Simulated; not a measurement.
Runs of the program on CaF2 (Fluorite). Symmetry: Fm-3m, No. 225, cubic system. The conventional cell has a = 5.462 Å, b = 5.462 Å, c = 5.462 Å, α = 90.00°, β = 90.00°, γ = 90.00°. Around Ca (site symmetry m-3m) lie 8 F at 2.37 Å. Around F (site symmetry -43m) lie 4 Ca at 2.37 Å.

| task | level | cell | k mesh | smearing | gap on the mesh (eV) | pressure (GPa) | relaxed volume (Å³/atom) |
| --- | --- | --- | --- | --- | --- | --- | --- |
| relaxation of cell and atoms | revPBE+D3(BJ) | relaxed | 8 × 8 × 8 | fermi-dirac 0.05 eV | 7.45 | 0.0 | 13.90 |
| relaxation of cell and atoms | revPBE+D4 | relaxed | 8 × 8 × 8 | fermi-dirac 0.05 eV | (b) | 0.0 | 14.08 |
| relaxation of cell and atoms | BLYP+D4 | relaxed | 8 × 8 × 8 | fermi-dirac 0.05 eV | (c) | 0.0 | 13.85 |
| phonons | LDA | as given | 6 × 6 × 6 | fixed | 6.93 | - | - |
| relaxation of cell and atoms | BLYP+D3(BJ) | relaxed | 8 × 8 × 8 | fermi-dirac 0.05 eV | (a) | 0.0 | 13.58 |

Alike in all rows: potentials or basis built-in PAW; no spin polarisation; cutoff (eV) 420.

Question: Estimate the missing entries.

Answer: (a) 7.40; (b) 7.37; (c) 7.28.

Caveats: the PAW data sets come from PBE, with cores solved anew for the run's functional, which leaves a small shift of forces and pressure; the plane-wave basis is chosen anew once the cell has moved, so the energies of steps on either side of that aren't comparable (some runs).

A k mesh can miss the band edges.

Wall times: BLYP+D3(BJ) cell relaxation (3 atoms), 1.4 s; revPBE+D3(BJ) cell relaxation (3 atoms), 3.8 s; BLYP+D4 cell relaxation (3 atoms), 4.6 s; revPBE+D4 cell relaxation (3 atoms), 5.2 s; LDA phonon run, 7.9 s. They ran on 2 threads of Arm Neoverse V1. The times give a sense of scale, and aren't a controlled comparison. The hosts were shared, so the times are rough. The program was a development build.
